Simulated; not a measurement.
**HgS under changes of volume**

One of the cells (25.047 Å³/atom); the others are scaled copies at fixed shape and fractional positions:

```xyz
2
Lattice="0.0000 2.9259 2.9259 2.9259 0.0000 2.9259 2.9259 2.9259 0.0000" Properties=species:S:1:pos:R:3 pbc="T T T"
Hg    0.0000    0.0000    0.0000
S     4.3888    4.3888    4.3888
```

Measurements of this composition are mostly on another form, of space group No. 152.

| Item | Value |
| --- | --- |
| Program | unnamed code |
| Functional | LDA |
| Potentials or basis | all-electron LAPW, scalar-relativistic |
| Cutoff | 249 eV (chosen from the basis error) |
| Basis error allowed | 0.001 eV/atom |
| k mesh | 8 × 8 × 8 |
| Occupations | fermi-dirac, width 0.05 eV |
| Spin | no spin polarisation |

| volume (Å³/atom) | energy over the lowest point (meV/atom) | pressure (GPa) |
| --- | --- | --- |
| 23.544 | ? | ? |
| 24.045 | 2.26 | 1.5 |
| 24.546 | 0.00 | 0.0 |
| 25.047 | 2.04 | -1.3 |
| 25.548 | 7.90 | -2.4 |
| 26.049 | 17.13 | -3.5 |
| 26.550 | 29.37 | -4.4 |

What does the run at 23.544 Å³/atom give?

Energy over the lowest point 9.38 meV/atom; pressure 3.1 GPa.

Worked out: A Birch-Murnaghan fit of order 3 (a polynomial in V^(-2/3)) to the other rows has its minimum at 24.55 Å³/atom with B0 = V·E''(V) = 67 GPa and B' = 4.9. It gives 9.37 meV/atom at 23.544 Å³/atom, against the run's 9.38, and -dE/dV = 3.1 GPa, against 3.1.

Energies are extrapolated to zero smearing.

The runs don't all hold the same shells in valence.

Run times: 7 timed runs behind this (LDA single point; inputs of 2 atoms) took 15 to 18 s of wall time each (median 16 s), on one thread of Arm Neoverse V2. Launch command: `dft run input.yaml --threads 1 --pin off --max-ram 3072MiB --backend cpu --events-out ev --progress --plain --runs-dir out`. The hosts were shared with other jobs. The program was a development build.
